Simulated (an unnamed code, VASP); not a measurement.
Two plane-wave programs on NiO2

The input INCAR:

```
PREC = Accurate ; ENCUT = 520
EDIFF = 1E-7 ; ISMEAR = -1
SIGMA = 0.05 ; LREAL = F
LASPH = T ; NELM = 150
ALGO = Normal ; ISIF = 2
LWAVE = F ; LCHARG = F
ISPIN = 2 ; MAGMOM = 1 0 0
LORBIT = 11 ; LMAXMIX = 4
GGA = PE ; NBANDS = 22
```

Contents of KPOINTS:

```
Automatic mesh
0
Gamma
  11 11 6
```

The input POSCAR:

```
NiO2
1.0
    2.8356121658      0.0000000000      0.0000000000
   -1.4178060829      2.4557121709      0.0000000000
    0.0000000000      0.0000000000      4.6790467194
Ni O
1 2
Direct
    0.0000000000      0.0000000000      0.5000000000
    0.3333333333      0.6666666667      0.2939610000
    0.6666666667      0.3333333333      0.7060390000
```

The input input.yaml:

```yaml
crystal:
  lattice:
    - [2.8356121658, 0.0, 0.0]
    - [-1.4178060829, 2.4557121709, 0.0]
    - [0.0, 0.0, 4.6790467194]
  atoms:
    - { symbol: Ni, position: [0.0, 0.0, 0.5], spin: 1.0 }
    - { symbol: O, position: [0.3333333333, 0.6666666667, 0.293961] }
    - { symbol: O, position: [0.6666666667, 0.3333333333, 0.706039] }
hamiltonian:
  xc: pbe
  pseudopotentials: { kind: paw }
magnetization:
  spin_polarized: true
kpoints:
  mp_grid: { grid: [11, 11, 6] }
scf:
  occupations: { method: fermi_dirac, width: 0.05 }
output:
  forces: true
  stress: true
  eigenvalues: true
  write_density: true
  write_potential: true
  elf: true
  volumetric_format: npy
```

Change from the starting cell: volume scaled by 1.04.

Alike in both runs: task single point; functional PBE; k mesh 11 × 11 × 6; occupations fermi-dirac, width 0.05 eV; collinear spin, ferromagnetic start.

```csv
,VASP,unnamed code
version,VASP 6.6.1,unnamed code
potentials or method,"VASP PAW PBE potentials, release 64 (Ni, O)",unnamed-code PAW
plane-wave cutoff (eV),520,420
valence electrons in the cell,22,30
```

|  | VASP | unnamed code | unnamed code less VASP |
| --- | --- | --- | --- |
| gap on the k mesh at the Fermi level (eV) | 0.89 | 0.92 | +0.025 |
| least direct gap on the mesh (eV) | 1.12 | 1.15 | +0.029 |
| pressure (GPa) | -3.6 | -4.2 | -0.64 |
| largest component of the traceless stress (GPa) | 0.24 | 0.52 | +0.277 |
| rms of the force components (eV/Å) | 0.217 | 0.249 | +0.0319 |
| net moment per atom (μB) | 0.00 | 0.00 | 0.000 |

Atom by atom the forces differ by 0.032 eV/Å (rms over components). The two sets of potentials don't hold the same shells in valence.

Caveats: an odd mesh through Γ misses points on the zone boundary, where band edges often lie (VASP); odd divisions of the mesh miss points on the zone boundary, where band edges often lie, so the gap on the mesh can be too wide (unnamed code); the pressure holds a Pulay correction of +0.8 GPa for the finite cutoff (unnamed code); the starting moments weren't kept (unnamed code).

Run times:

|  | VASP | unnamed code |
| --- | --- | --- |
| wall time | not given | 9.2 s |
| run on | 1 core | 1 thread |
| processor | Intel Xeon Platinum 8488C (Sapphire Rapids) | Intel Xeon at 2.3 GHz |
| launch command | `mpirun -np 1 vasp_std > vasp.out` | `dft run input.yaml --threads 1 --pin off --max-ram 3584MiB --backend cpu --events-out ev --progress --plain --runs-dir out` |

Each time is that of a single run on a host shared with other jobs, which can slow it. A time includes anything else that the run computed. The unnamed code was a development build.
